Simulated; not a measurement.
**Why doesn't this NiS2 calculation finish?**

The cell (12 atoms) is NiS2 as a measured crystal structure (space group Pa-3). The computed pressure is over 10 GPa in size, so the cell is far from the computed equilibrium volume (the chosen U may not suit it). Source: COD entry 1544741; the sample's temperature and pressure aren't taken into account, and it need not be the stable phase.

Computed with DFT, PBE+U, PAW, plane waves, scalar-relativistic in a development build ahead of 0.2.0.

```yaml
crystal:
  lattice:
    - [5.5745, 0.0, 0.0]
    - [0.0, 5.5745, 0.0]
    - [0.0, 0.0, 5.5745]
  atoms:
    - { symbol: Ni, position: [0.0, 0.0, 0.0], spin: 2.0 }
    - { symbol: Ni, position: [0.5, 0.0, 0.5], spin: -2.0 }
    - { symbol: Ni, position: [0.5, 0.5, 0.0], spin: -2.0 }
    - { symbol: Ni, position: [0.0, 0.5, 0.5], spin: -2.0 }
    - { symbol: S, position: [0.3939, 0.3939, 0.3939] }
    - { symbol: S, position: [0.1061, 0.6061, 0.8939] }
    - { symbol: S, position: [0.8939, 0.1061, 0.6061] }
    - { symbol: S, position: [0.6061, 0.8939, 0.1061] }
    - { symbol: S, position: [0.6061, 0.6061, 0.6061] }
    - { symbol: S, position: [0.8939, 0.3939, 0.1061] }
    - { symbol: S, position: [0.1061, 0.8939, 0.3939] }
    - { symbol: S, position: [0.3939, 0.1061, 0.8939] }
magnetization:
  spin_polarized: true
hamiltonian:
  xc: pbe
  pseudopotentials: { kind: paw }
  hubbard: { sites: [{ species: Ni, l: d, u_eff: 6.0 }] }
basis:
  ecutwfc: 420
kpoints:
  mp_grid: { grid: [4, 4, 4] }
scf:
  occupations: { method: fermi_dirac, width: 0.02 }
  lower_state_search: "off"
  max_iter: 15
output:
  forces: true
  stress: true
```

The starting density is a sum of atomic densities.

A static U favours moments and orbital order; the result depends on U and need not be the measured state. Only one magnetic start was run, with no search, so the state need not be the lowest.

The run was started with:
```sh
dft run input.yaml --threads 2 --pin off --max-ram 5120MiB --backend cpu --events-out ev --progress --plain --runs-dir out
```

Wall time and machine: 20 s on 2 threads of Arm Neoverse V2, with other jobs on the host, peak memory 0.69 GiB.

```
SCF iter   1: F=—  HF=-30571.417476 eV  |F-HF|=—  |Δ(HF+E_count)|=         —  Δρ=1.74e-1 (↑1.74e-1 ↓1.01e-1)  dr2=6.20e1  dr2_m=1.72e1  M=-1.180 μB ∫|m|=2.490 μB  β_m=0.30  ethr=3.10e-3  ⟨swp⟩=5.9  Hψ=7991  notcnv=0  defer=53
preconditioner: auto → Kerker (q_TF=auto, 2.566 Å⁻¹)  [metal: Δε(μ)=0.011 eV  Ē_g=10.733 eV  σ=0.020 eV  W_gap=0.13  n_scr=56 (ndim 8)  ℏωp=26.5 eV  f_vac=0.000  D(μ)=4.91/eV (n_scr^D=32)]
spin=Collinear: Kerker preconditioning applied to the charge; magnetization (m = ρ↑ − ρ↓) channel mixes plain (no charge-response kernel on spin).
SCF iter   2: F=—  HF=-30566.785737 eV  |F-HF|=—  |Δ(HF+E_count)|=    4.63e0  Δρ=6.98e-2 (↑6.12e-2 ↓6.98e-2)  dr2=3.35e0  dr2_m=5.34e0  M=-2.478 μB ∫|m|=5.245 μB  β_m=0.30  ethr=3.10e-3  ⟨swp⟩=3.1  Hψ=4616  notcnv=0  defer=252
Mixer restart at iter 2: flushing history
spin-set hold released at iteration 2 (the charge has settled, or the pull on large starting moments outlasts its swing): the magnetisation degrees of freedom join the quasi-Newton model from the next iteration; the mixer history was flushed
SCF iter   3: F=—  HF=-30567.418321 eV  |F-HF|=—  |Δ(HF+E_count)|=   6.33e-1  Δρ=5.86e-2 (↑5.86e-2 ↓5.05e-2)  dr2=3.67e0  dr2_m=4.12e0  M=-2.260 μB ∫|m|=4.717 μB  β_m=0.65  ethr=2.79e-3  ⟨swp⟩=2.1  Hψ=3601  notcnv=0  defer=252
SCF iter   4: F=—  HF=-30568.476193 eV  |F-HF|=—  |Δ(HF+E_count)|=    1.06e0  Δρ=2.68e-2 (↑2.68e-2 ↓2.34e-2)  dr2=1.65e0  dr2_m=1.43e-1  M=-3.235 μB ∫|m|=5.902 μB  β_m=0.68  ethr=2.79e-3  ⟨swp⟩=2.2  Hψ=2924  notcnv=0  defer=252
SCF iter   5: F=—  HF=-30569.364169 eV  |F-HF|=—  |Δ(HF+E_count)|=   8.88e-1  Δρ=3.81e-2 (↑3.81e-2 ↓2.23e-2)  dr2=2.41e0  dr2_m=7.53e-1  M=-3.656 μB ∫|m|=6.549 μB  β_m=0.84  ethr=1.37e-3  ⟨swp⟩=2.4  Hψ=3370  notcnv=0  defer=252
SCF iter   6: F=—  HF=-30569.715755 eV  |F-HF|=—  |Δ(HF+E_count)|=   3.52e-1  Δρ=1.06e-2 (↑8.72e-3 ↓1.06e-2)  dr2=2.74e-1  dr2_m=6.76e-2  M=-3.999 μB ∫|m|=7.083 μB  β_m=0.90  ethr=1.37e-3  ⟨swp⟩=2.0  Hψ=3245  notcnv=0  defer=252
[... 2 iterations left out ...]
SCF iter   9: F=—  HF=-30569.724373 eV  |F-HF|=—  |Δ(HF+E_count)|=   4.30e-4  Δρ=8.25e-4 (↑5.54e-4 ↓8.25e-4)  dr2=9.35e-4  dr2_m=4.19e-4  M=-4.000 μB ∫|m|=7.075 μB  β_m=0.87  ethr=1.72e-5  ⟨swp⟩=2.0  Hψ=3515  notcnv=0  defer=252
SCF iter  10: F=—  HF=-30569.725154 eV  |F-HF|=—  |Δ(HF+E_count)|=   7.80e-4  Δρ=4.85e-4 (↑4.85e-4 ↓2.71e-4)  dr2=2.75e-4  dr2_m=1.81e-4  M=-4.000 μB ∫|m|=7.087 μB  β_m=0.93  ethr=7.79e-7  ⟨swp⟩=2.0  Hψ=3197  notcnv=0  defer=252
SCF iter  11: F=—  HF=-30569.725243 eV  |F-HF|=—  |Δ(HF+E_count)|=   8.96e-5  Δρ=1.87e-4 (↑1.87e-4 ↓3.67e-5)  dr2=6.06e-5  dr2_m=1.21e-5  M=-4.000 μB ∫|m|=7.084 μB  β_m=0.97  ethr=2.29e-7  ⟨swp⟩=2.3  Hψ=3012  notcnv=0  defer=252
SCF iter  12: F=—  HF=-30569.725306 eV  |F-HF|=—  |Δ(HF+E_count)|=   6.24e-5  Δρ=7.91e-5 (↑6.17e-5 ↓7.91e-5)  dr2=1.21e-5  dr2_m=3.39e-6  M=-4.000 μB ∫|m|=7.082 μB  β_m=0.98  ethr=5.05e-8  ⟨swp⟩=2.0  Hψ=3170  notcnv=0  defer=252
SCF iter  13: F=—  HF=-30569.725326 eV  |F-HF|=—  |Δ(HF+E_count)|=   2.06e-5  Δρ=8.61e-5 (↑8.61e-5 ↓1.11e-5)  dr2=1.10e-5  dr2_m=2.82e-6  M=-4.000 μB ∫|m|=7.082 μB  β_m=0.99  ethr=1.01e-8  ⟨swp⟩=2.0  Hψ=5261  notcnv=0
SCF iter  14: F=—  HF=-30569.725332 eV  |F-HF|=—  |Δ(HF+E_count)|=   5.83e-6  Δρ=2.52e-5 (↑2.39e-5 ↓2.52e-5)  dr2=2.58e-6  dr2_m=1.88e-7  M=-4.000 μB ∫|m|=7.082 μB  β_m=1.00  ethr=9.14e-9  ⟨swp⟩=1.0  Hψ=5130  notcnv=0
SCF iter  15: F=—  HF=-30569.725333 eV  |F-HF|=—  |Δ(HF+E_count)|=   1.28e-6  Δρ=3.99e-5 (↑3.99e-5 ↓2.61e-5)  dr2=4.30e-6  dr2_m=2.34e-7  M=-4.000 μB ∫|m|=7.082 μB  β_m=0.84  ethr=2.15e-9  ⟨swp⟩=1.0  Hψ=5853  notcnv=0
did not converge after 15 iterations: dr2 = 4.30e-6 (threshold 1.00e-7), under the density mixer `msr1`, which `scf.mixing.algorithm: auto` chose by the deck's other keys (type `scf.mixing.algorithm: msr1` to keep it) [...]
```

Diagnose the failure and say what to change.

The run is cut off after 15 iterations, too early to settle (residual 6.2e+01 eV at the start, 4.3e-06 eV at the end). The setting at fault is “iteration limit 15”: with the default settings (MSR1 mixing, preconditioner Kerker) the same cell converges in 17 iterations, ferrimagnetic, site moments Ni1 1.35, Ni2 -1.43, Ni3 -1.43, Ni4 -1.43 μB, total -4.00 μB per cell, a gap of 0.29 eV on the k-mesh. The iteration limit is simply too low. Changes that cure it: iteration limit raised to 200 (17 iterations).
